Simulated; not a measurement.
# CrO2, rutile type, relaxed, part 2 of 2

Wanted: the geometry at rest of CrO2, rutile type (a structure type of another compound, with these elements put in), relaxing cell and atoms, and its electronic structure there.

DFT, PBE, with U_eff = 2.17 eV on Cr d, collinear spin, plane waves, PAW. Relaxing cell and atoms.

## 3. The log goes on

The log, continued:

```text
SCF iter   3: F=—  HF=-9023.145827 eV  |F-HF|=—  |Δ(HF+E_count)|=   2.71e-6  Δρ=5.00e-5 (↑5.00e-5 ↓2.20e-5)  dr2=2.42e-6  dr2_m=1.55e-7  M=4.000 μB ∫|m|=5.583 μB  β_m=0.51  ethr=2.81e-9  ⟨swp⟩=2.0  Hψ=3340  notcnv=0
SCF iter   4: F=—  HF=-9023.145827 eV  |F-HF|=—  |Δ(HF+E_count)|=   2.58e-7  Δρ=7.09e-6 (↑7.09e-6 ↓6.95e-6)  dr2=3.81e-8  dr2_m=1.42e-8  M=4.000 μB ∫|m|=5.583 μB  β_m=0.76  ethr=2.81e-9  ⟨swp⟩=2.5  Hψ=3535  notcnv=0
SCF iter   5: F=-9023.145827 eV  HF=-9023.145827 eV  |F-HF|=4.80e-9  |Δ(HF+E_count)|=   4.16e-8  Δρ=2.37e-6 (↑2.37e-6 ↓1.82e-6)  dr2=5.82e-9  dr2_m=1.25e-9  M=4.000 μB ∫|m|=5.583 μB  ethr=3.14e-11  ⟨swp⟩=6.6  Hψ=9832  notcnv=0
SCF 5 converged in 5 iterations: F = -9023.145827 eV  dr2 = 5.82e-9
relax step   5: F+E_penalty+E_count = -9023.14582680 eV  Δ(F+E_penalty+E_count) = -8.578e-8 eV  max|allowed force component| = 4.109e-4 eV/Å  Δτ_max = 0.0009 Å  P = +0.002 GPa  Ω = 58.411 Å³  energy of the carried Pulay correction = -1.696e-2 eV  (5 SCF iters, dr2 threshold 1.63e-8 eV, accepted)
[... 14 lines left out ...]
relax step   6: F+E_penalty+E_count = -9023.16870405 eV  Δ(F+E_penalty+E_count) = -2.288e-2 eV  max|allowed force component| = 2.021e-4 eV/Å  Δτ_max = 0.0000 Å  P = +0.681 GPa  Ω = 58.411 Å³  stress off target by 7.68e-1 GPa  SCF on the basis re-selected at this cell (its energy is not comparable with the rows above)  (9 SCF iters)
[... 11 lines left out ...]
relax step   7: F+E_penalty+E_count = -9023.16813139 eV  Δ(F+E_penalty+E_count) = +5.727e-4 eV  max|allowed force component| = 1.739e-4 eV/Å  Δτ_max = 0.0005 Å  P = +0.033 GPa  Ω = 58.581 Å³  energy of the carried Pulay correction = -9.534e-4 eV  (5 SCF iters, dr2 threshold 6.00e-7 eV, accepted)
[... 11 lines left out ...]
relax step   8: F+E_penalty+E_count = -9023.16924725 eV  Δ(F+E_penalty+E_count) = -1.116e-3 eV  max|allowed force component| = 1.613e-4 eV/Å  Δτ_max = 0.0000 Å  P = +0.046 GPa  Ω = 58.581 Å³  stress off target by 4.70e-2 GPa  SCF on the basis re-selected at this cell (its energy is not comparable with the rows above)  (7 SCF iters)
basis re-selected at this cell: Δ(F+E_penalty+E_count) = -1.116e-3 eV, ΔP = +0.014 GPa vs the last step (what re-selecting the basis moved, of the pressure what is left beyond the Pulay correction that the steps carried, after the strain that the cell walked since its last selection, with what the two solves' SCF thresholds leave and, on support functions, any second-order correction that the steps lacked; it is no measure of the basis error at this ecutwfc). This SCF's stress stands 4.70e-2 GPa from its target on what of the cell is left free (relax.cell.stress_tol is 5.00e-2 GPa) and its largest allowed force component is 1.61e-4 eV/Å (relax.f_tol is 3.00e-2 eV/Å): within both
SCF converged after 7 iterations
Magnetization: 4.0000 μB (28.0000 up, 24.0000 down)
Absolute magnetization: 5.5998 μB (∫|ρ↑−ρ↓|, with the PAW one-centre terms)
Spin contamination: 0.3486 ħ² per cell (⟨S²⟩ above its minimum at these occupations)
Per-site moments (μB) at R_I (Å): [(1.9338463678916198, 0.7880878153124933), (1.9338463678916216, 0.7880878153124938), (-0.17885096567846007, 0.7880878153124933), (-0.1788509656784606, 0.7880878153124944), (-0.17885096567846018, 0.7880878153124938), (-0.1788509656784603, 0.7880878153124938)]
Free energy (F): -9023.169247 eV
Harris-Foulkes:  -9023.169247 eV  (|F-HF|=1.09e-11)
Internal energy: -9023.129823 eV  (E = F + TS)
E sigma→0 (E₀):  -9023.149535 eV
Entropy (-TS):   -0.039424 eV (-6.571 meV/atom)
Fermi energy:    10.018308 eV
--- Per-component energies (eV) ---
  E_band       = -526.562102
  E_kinetic    = 1374.696015
  E_local      = -4472.482273  (includes V_loc(G=0)·N_el)
  E_nonlocal   = 345.645568
  E_hartree    = 1783.319435
  E_xc         = -571.224617
  E_vxc        = -728.569160  (∫ρ·V_xc dr)
  E_hubbard    = 3.468482  (on-site DFT+U / exact-exchange correction)
  E_vhub       = -2.359340  (the Hubbard potential's part of the band-sum identity)
  E_paw        = -3016.685390  (= ΣΔE_a)
  E_vpaw       = -610.142646  (= ΣTr[D̂ρ^β])
  E_aug_tail   = 0.011011  (compensation charges beyond the density's cutoff)
  E_ewald      = -4469.878054
  E_smearing   = -0.039424  (= −TS)
  E_closure    = 0.000000  (closes the sum)
  Σ components = -9023.169247   (vs F -9023.169247, Δ=0.00e0)
--- Forces (eV/Å), atoms counted from 1 ---
  atom   1  Cr    -0.00000000     0.00000000     0.00000000
  atom   2  Cr     0.00000000     0.00000000     0.00000000
  atom   3  O     -0.00016130    -0.00016130     0.00000000
  atom   4  O      0.00016130     0.00016130     0.00000000
  atom   5  O     -0.00016130     0.00016130     0.00000000
  atom   6  O      0.00016130    -0.00016130     0.00000000
  max |Σ_I F_I| component: 0.00e0 eV/Å
--- Stress (GPa, compression-positive) ---
        0.047012       0.000000       0.000000
        0.000000       0.047012       0.000000
        0.000000       0.000000       0.045126
  P = ⅓ Tr σ = 0.0464 GPa (0.464 kbar)
--- Band table (eV; the first three rows and the last of 60) ---
  k-point 0 ↑: bands = ["-63.3046", "-63.3006", "-34.6857", "-34.6857", "-34.5906", "-34.5906", "-34.4851", "-34.4719", "-9.1738", "-7.4950", "-7.0855", "-7.0855", "2.6205", "3.4619", "3.9518", "5.1588", "5.1588", "6.6743", "6.6743", "7.0159", "7.8068", "8.3566", "8.3566", "8.3982", "8.5434", "8.7821", "9.3003", "9.3003", "9.8901", "11.1961", "11.3873", "14.0468", "14.0468", "14.8946"]
[... 3 lines left out ...]
Occupation matrices written to <dir>
--- Relaxed structure (6 steps of the walk, 6 accepted, 2 SCFs on fresh bases) ---
  F+E_penalty+E_count = -9023.16924725 eV   max|allowed force component| = 1.613e-4 eV/Å   (the final SCF, on the basis selected at the relaxed cell)
  cell:  # Å, volume = 58.5811 Å³
    - [4.456235013300719, 2.0765664677208167e-34, 0.0]
    - [2.0765664677208167e-34, 4.456235013300719, 0.0]
    - [0.0, 0.0, 2.949994333870597]
  atoms:
    - { symbol: Cr, position: [1.8184763114465861e-34, -4.120598359050635e-21, 0.0] }
    - { symbol: Cr, position: [0.49999999999999994, 0.49999999999999994, 0.49999999999999994] }
    - { symbol: O, position: [0.3031569824463765, 0.3031569824463765, 0.0] }
    - { symbol: O, position: [0.6968430175536231, 0.6968430175536231, 0.0] }
    - { symbol: O, position: [0.8031569824463767, 0.1968430175536233, 0.49999999999999994] }
    - { symbol: O, position: [0.1968430175536233, 0.8031569824463767, 0.49999999999999994] }
--- Löwdin populations: 6 sites ---
  site symbol       q [e]    m [muB]
     0     Cr     12.6555     2.3794
     1     Cr     12.6555     2.3794
     2      O      6.6136    -0.2110
     3      O      6.6136    -0.2110
     4      O      6.6136    -0.2110
     5      O      6.6136    -0.2110
  spilling = 0.004512 (of n_electrons = 52.000000)
--- Bader charges: 6 sites ---
  site symbol  charge [e]  shift [e]    m [muB]
     0     Cr      1.9966     0.0035     2.2753
     1     Cr      1.9966     0.0035     2.2753
     2      O     -0.9983     0.0017    -0.1377
     3      O     -0.9983     0.0017    -0.1377
     4      O     -0.9983     0.0017    -0.1377
     5      O     -0.9983     0.0017    -0.1377
  estimated error of the sums over rays = 3.0e-4 e
```

Wall time 57 s (2 threads of Arm Neoverse V1, shared host); peak memory 0.44 GiB.

Step by step:

```csv
step,energy from step 1 (eV/cell),largest force component (eV/Å),pressure (GPa),volume (Å³)
1,0.0000,0.2210,14.44,55.44
2,-0.0988,0.1213,5.94,57.12
3,-0.1180,0.0416,0.44,58.34
4,-0.1182,0.0107,0.02,58.40
5,-0.1182,0.0004,0.00,58.41
6,-0.1411,0.0002,0.68,58.41
7,-0.1406,0.0002,0.03,58.58
8,-0.1417,0.0002,0.05,58.58
```

Step 1 is the start. Steps 6, 8 repeat the geometry before on a plane-wave basis chosen anew for that cell, so the energy can jump there without any move; the table keeps such jumps.

| input's cell | before | after | change |
| --- | --- | --- | --- |
| a (Å) | 4.385 | 4.456 | +1.6 % |
| b (Å) | 4.385 | 4.456 | +1.6 % |
| c (Å) | 2.883 | 2.950 | +2.3 % |
| volume (Å³/atom) | 9.24 | 9.76 | +5.7 % |

The largest move, 0.01 Å, apart from the change of the cell, is shared by several atoms, O3 among them.

## 4. Total and projected density of states

States per cell by energy window, from dos.tsv and pdos.tsv (tetrahedra; eV from the Fermi level):

```csv
from,to,total,up,down,Cr d,O p
-8.0,-7.0,0.03,0.03,0.00,0.01,0.02
-7.0,-6.0,1.75,1.54,0.21,0.60,1.08
-6.0,-5.0,4.75,2.16,2.59,1.22,3.38
-5.0,-4.0,4.31,2.04,2.28,1.20,2.99
-4.0,-3.0,5.54,2.94,2.61,1.22,4.14
-3.0,-2.0,4.56,2.17,2.40,1.14,3.33
-2.0,-1.0,4.46,2.57,1.88,1.61,2.75
-1.0,0.0,2.58,2.53,0.04,1.01,1.50
0.0,1.0,1.98,1.98,0.00,0.86,1.04
1.0,2.0,0.09,0.09,0.00,0.06,0.02
```

The bands computed are complete only to about 3.2 eV above the Fermi level.

## 5. Populations, charges, moments

By element, from the tables in the log (a charge is positive for electrons lost): Löwdin charges also hold the electrons that the projection spills.

```csv
element,atoms,Bader charge (e),Bader volume (Å³),Löwdin charge (e),"Bader moment, size (μB)"
Cr,2,+2.00,7.1,+1.34,2.28
O,4,-1.00,11.1,-0.61,0.14
```

The Löwdin projection spills 0.5 % of the electrons and depends on the orbitals chosen; where it disagrees with Bader's partition, neither is an observable.

Occupation eigenvalues of the Hubbard shells:

```csv
atom,shell,spin,eigenvalues
Cr1,d,up,0.40 0.43 0.67 0.85 0.97
Cr1,d,down,0.09 0.13 0.14 0.30 0.30
Cr2,d,up,0.40 0.43 0.67 0.85 0.97
Cr2,d,down,0.09 0.13 0.14 0.30 0.30
```

The main site moments: Cr1 up, Cr2 up.

## 6. Maps of the fields

Maps in the plane spanned by a and b at height 0.000 along c (axes of the input's cell), one cell: a runs left to right (14 points from zero), b bottom to top (14 points), 90° apart. Near the nuclei they are pseudo-fields.

Valence density. Values in e/Å³, 14 rows by 14 columns:
```
13.40  8.25  1.93  0.29  0.11  0.06  0.04  0.06  0.13  0.23  0.33  0.45  1.73  7.90
 2.95  1.93  0.55  0.19  0.09  0.06  0.06  0.15  0.40  0.87  1.14  0.90  0.76  1.73
 0.37  0.29  0.19  0.12  0.08  0.06  0.10  0.32  1.20  3.48  4.43  2.50  0.90  0.45
 0.15  0.11  0.09  0.08  0.07  0.07  0.14  0.50  2.23  6.34  7.45  4.43  1.14  0.33
 0.09  0.06  0.06  0.06  0.07  0.09  0.16  0.48  1.85  5.20  6.34  3.48  0.87  0.23
 0.05  0.04  0.06  0.10  0.14  0.16  0.18  0.32  0.82  1.85  2.23  1.20  0.40  0.13
 0.04  0.06  0.15  0.32  0.50  0.48  0.32  0.25  0.32  0.48  0.50  0.32  0.15  0.06
 0.05  0.13  0.40  1.20  2.23  1.85  0.82  0.32  0.18  0.16  0.14  0.10  0.06  0.04
 0.09  0.23  0.87  3.48  6.34  5.20  1.85  0.48  0.16  0.09  0.07  0.06  0.06  0.06
 0.15  0.33  1.14  4.43  7.45  6.34  2.23  0.50  0.14  0.07  0.07  0.08  0.09  0.11
 0.37  0.45  0.90  2.50  4.43  3.48  1.20  0.32  0.10  0.06  0.08  0.12  0.19  0.29
 2.95  1.73  0.76  0.90  1.14  0.87  0.40  0.15  0.06  0.06  0.09  0.19  0.55  1.93
13.40  7.90  1.73  0.45  0.33  0.23  0.13  0.06  0.04  0.06  0.11  0.29  1.93  8.25
22.60 13.40  2.95  0.37  0.15  0.09  0.05  0.04  0.05  0.09  0.15  0.37  2.95 13.40
```

ELF. Ten even steps from '0' (0.02) to '9' (0.94):
```
98510000244138
65200003788613
11000005887861
00000016853784
00000015865884
00001102688872
00356520256530
02788862011000
04885685100000
04873586100000
11687885000001
63168873000025
98314420000158
99610000000169
```

Atoms within 0.2 Å of the plane, in fractions of a and b: Cr at (0.00, 1.00), O at (0.30, 0.30), O at (0.70, 0.70).

## 7. Outcome

This closing draws on all 2 parts.

```
                                                 quantity                                                                      value
                                                    moves                                                                          5
                                            energy gained                                                              19.6 meV/atom
                                             largest move                                                                 0.01 Å (O)
                     space group (0.01 Å), before / after                                                        P4_2/mnm / P4_2/mnm
                                                     cell  a = 4.456 Å, b = 4.456 Å, c = 2.950 Å, α = 90.00°, β = 90.00°, γ = 90.00°
                                                   volume                                                      9.76 Å³/atom (+5.7 %)
                                      pressure at the end                                                                   0.05 GPa
                                                character                                                                 half-metal
density of states, mean within 0.25 eV of the Fermi level                                                       0.99 per eV per cell
                                         gap of spin down                                                                    2.71 eV
                                            Bader charges                                                        Cr +2.00, O -1.00 e
                                               net moment                                                           4.00 μB per cell
                                           largest moment                                                2.28 μB on Cr (Bader basin)
```

**Reading.** The volume grew by 5.7 %, and the largest move of an atom is 0.01 Å apart from the change of the cell; the energy fell by 19.6 meV per atom. The run held to 16 symmetry operations, so a lower structure without them is not ruled out. It is a half-metal: only one spin has states at the Fermi level; within 0.25 eV of the Fermi level the density of states averages 0.99 per eV per cell, mostly O p (56 %) and Cr d (41 %). Spin sits mostly on Cr (2.28 μB); the arrangement is parallel, with 4.00 μB net per cell. Cr loses most charge (+2.00 e on average) and O gains most (-1.00 e).

Against the measured lattice constant a of CrO2, 4.423 Å (powder; “Spin-dependent Transport Properties of CrO2 Micro Rod”, 2014, pmc:6223964), the calculated 4.456 Å is off by +0.8 %. The calculation has no thermal expansion or zero-point motion, which count for tenths of a per cent.

Caveats: one start, so the state may not be the lowest.
